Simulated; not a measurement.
**Hf3N4 (Pnma) by several functionals**

All numbers come from a PAW code. No magnetic order and no zero-point or thermal motion.

The cell is Hf3N4 (Pnma) from a database structure; cell and atoms were relaxed with r2SCAN. Hf has 6 N at 2.08–2.36 Å; Hf has 6 N at 2.08–2.45 Å; Hf has 6 N at 2.08–2.30 Å; N has 4 Hf at 2.08–2.30 Å; N has 4 Hf at 2.08–2.16 Å; N has 5 Hf at 2.28–2.36 Å; N has 5 Hf at 2.11–2.45 Å.

Space group Pnma (No. 62). a = 9.796 Å, b = 3.235 Å, c = 10.687 Å, α = 90.00°, β = 90.00°, γ = 90.00°
```
atom  site  symmetry       x       y       z
  Hf    4c       .m.  0.0696  0.7500  0.8750
  Hf    4c       .m.  0.1062  0.7500  0.4067
  Hf    4c       .m.  0.2271  0.7500  0.1460
   N    4c       .m.  0.0089  0.7500  0.2246
   N    4c       .m.  0.1033  0.2500  0.5295
   N    4c       .m.  0.1415  0.2500  0.0176
   N    4c       .m.  0.2390  0.2500  0.2848
```

Relaxed lattice by functional, symmetry kept:

| functional | k mesh | a (Å) | b (Å) | c (Å) | volume (Å³/atom) |
| --- | --- | --- | --- | --- | --- |
| PBE | 2×8×2 | 9.856 | 3.250 | 10.740 | 12.29 |
| r2SCAN | 2×8×2 | 9.796 | 3.235 | 10.687 | 12.10 |

Band edges at fixed r2SCAN geometry:

| level | k mesh | gap (eV) | kind | edges | least direct gap (eV) |
| --- | --- | --- | --- | --- | --- |
| PBE | 4×8×4 | 1.02 | direct | Γ | 1.02 |
| PBE+SOC | 4×8×4 | 1.02 | direct | Γ | 1.02 |
| r2SCAN | 4×8×4 | 1.37 | direct | Γ | 1.37 |

PBE, PBE+SOC: smearing of 0.02 eV; the others have fixed occupations.
Wave cutoffs: 420 eV, 500 eV (r2SCAN). Set aside, since their points miss a band edge that the other levels read or their mesh is too coarse: HSE06, PBE0.

The r2SCAN gap is direct at Γ: 1.37 eV. Spin-orbit coupling changes the PBE gap by 0.00 eV, to 1.02 eV.

Spin-orbit coupling moves the least or the direct gap by up to 0.01 eV, so it can be left out where a tenth of an eV counts. All these functionals give a gap of the same kind, direct.

Only the levels marked +SOC include spin-orbit coupling.

Cost: 5 timed runs behind this (inputs of 28 atoms) took 25 to 76 s of wall time each (median 44 s), on one NVIDIA H100 GPU, with 4 threads of AMD EPYC 7R13 (Zen 3). For example: PBE band structure, 25 s; r2SCAN single point, 34 s; PBE relaxation, 52 s; r2SCAN relaxation, 76 s. This isn't a like-for-like benchmark. The hosts were shared with other jobs. The program was a development build.
